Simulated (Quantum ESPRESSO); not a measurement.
Crystal: AlAs.

```xyz
2
Lattice="0.0000 2.8304 2.8304 2.8304 0.0000 2.8304 2.8304 2.8304 0.0000" Properties=species:S:1:pos:R:3 pbc="T T T"
As    4.2456    4.2456    4.2456
Al    0.0000    0.0000    0.0000
```

Base run:

```yaml
Program: Quantum ESPRESSO 7.5
Functional: LDA
Potentials_or_basis: SG15 PBE 1.2
Cutoff: 1020 eV
Density_cutoff: 4082 eV
k_mesh: 8 × 8 × 8
Occupations: fermi-dirac, width 0.05 eV
Spin: no spin polarisation
```

Its results: band gap on the k mesh 1.24 eV, indirect (least direct gap 1.78 eV); pressure 0.1 GPa.

Task: After a change of settings the same cell gave: band gap on the k mesh 1.32 eV, indirect (least direct gap 1.95 eV); pressure 1.8 GPa. Which change was it?
A. functional from LDA to r2SCAN; k mesh from 8 × 8 × 8 to 6 × 6 × 6
B. functional from LDA to RPBE
C. functional from LDA to rSCAN; k mesh from 8 × 8 × 8 to 6 × 6 × 6
D. functional from LDA to AM05

Result: D.

AM05 binds less tightly than LDA, so the same cell stands under more pressure.

Caveats: the potentials were made for another functional, which shifts forces and pressure.

Runs at the PBE level aren't shown here.

Timing: 9 timed runs behind this (inputs of 2 atoms) took 55 s to 7 min of wall time each (median 59 s), on one thread of Intel Xeon Platinum 8223CL (Skylake/Cascade Lake). For example: AM05 band structure, 57 s; SCAN band structure, 7 min. This isn't a like-for-like benchmark. The hosts were shared with other jobs, which can slow a run.
